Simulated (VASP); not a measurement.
Runs of VASP 6.6.1 on CdSnF6. The typed cell holds 16 atoms: a = 5.459 Å, b = 5.829 Å, c = 7.986 Å, α = 95.15°, β = 90.00°, γ = 90.00°. 

| cell | smearing | gap on the mesh (eV) | pressure (GPa) | largest force (eV/Å) |
| --- | --- | --- | --- | --- |
| P1, 15.82 Å³/atom | fermi-dirac 0.1551 eV | 2.88 | (a) | 3.65 |
| the relaxed cell repeated 2 times, on the trajectory's mesh | gaussian 0.1 eV | 4.07 | -7.9 | 1.05 |
| P1, 16.04 Å³/atom | fermi-dirac 0.1551 eV | 3.80 | 0.1 | 6.23 |
| P1, 15.99 Å³/atom | fermi-dirac 0.1551 eV | 3.19 | -2.8 | (b) |

Alike in all rows: task single point; level PBE+D3(BJ); potentials or basis VASP PAW PBE potentials, release 64 (Cd, Sn_d, F); no spin polarisation; k mesh 2 × 2 × 2, shifted; cutoff (eV) 520; the mesh is coarse, so values aren't converged.

Fill in the values left out.

(a) -5.7; (b) 5.40.

Caveats: all runs use coarse meshes; spin-orbit coupling is left out, which moves the levels of the heavy elements; forces of over 1 eV/Å show positions far from the minimum, so gaps and moduli don't describe the material at rest.

A k mesh can miss the band edges, and the runs leave out spin-orbit coupling on Cd, Sn.

Time and hardware: 4 timed runs behind this (PBE+D3(BJ) single point; inputs of 16 atoms) needed 92 s to 1.8 min of wall time each, on one MPI rank of AMD EPYC 9R45 (Zen 5). Launch command: `mpirun -np 1 vasp_std > vasp.out`. The hosts were shared with other jobs.
